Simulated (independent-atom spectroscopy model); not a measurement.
X-ray fluorescence of CsIO₃

Material: CsIO₃, density 5.045 g/cm³ (from a cell in the Crystallography Open Database). Simulated primary fluorescence of a thick homogeneous sample (Sherman equation, xraylib cascade cross sections); no secondary enhancement or detector response. Only a fixed set of main lines is modelled (Kα, Kβ; from Sc Lℓ, Lη, Lα, Lβ1-4,6,15, Lγ1-3; from Gd Mα and Mβ, which are rough), and Siegbahn partners within 80 eV are merged at their weighted mean. Lines under 1 keV or 0.3 % are left out.

Conditions: 20.216 keV photons, incidence 45°, take-off 45° from the surface.

```
energy (keV)  assignment  relative intensity  depth (μm)
       3.485        I Lℓ                 1.7         2.8
       3.780        I Lη                0.92         3.4
       3.795       Cs Lℓ                 2.9         3.4
       3.936     I Lα1,2                61.1         3.7
       4.142       Cs Lη                 1.5         4.2
       4.221       I Lβ1                42.3         4.4
       4.285    Cs Lα1,2               100.0         4.6
       4.292     I Lβ3,4                32.8         4.6
       4.371       I Lβ6                0.64         4.8
       4.508    I Lβ2,15                11.8         5.2
       4.620      Cs Lβ1                39.7         3.1
       4.690    Cs Lβ3,4                27.4         3.2
       4.781      Cs Lβ6                0.61         3.3
       4.803       I Lγ1                 4.6         3.3
       4.935   Cs Lβ2,15                 9.5         2.9
       5.065     I Lγ2,3                 3.3         2.2
       5.281      Cs Lγ1                 4.5         2.2
       5.549    Cs Lγ2,3                 4.2         2.2
```

The depth is the 1/e sampling depth of each line in this geometry.

Question: How do the shares of the listed intensity compare with the atomic fractions?

Answer: Cs: 54.5 % of the intensity, 20.0 % of the atoms; I: 45.5 % of the intensity, 20.0 % of the atoms. Excitation, fluorescence yield and absorption in the matrix differ from line to line. No peak is listed for O (not excited, outside the range or under the cut).
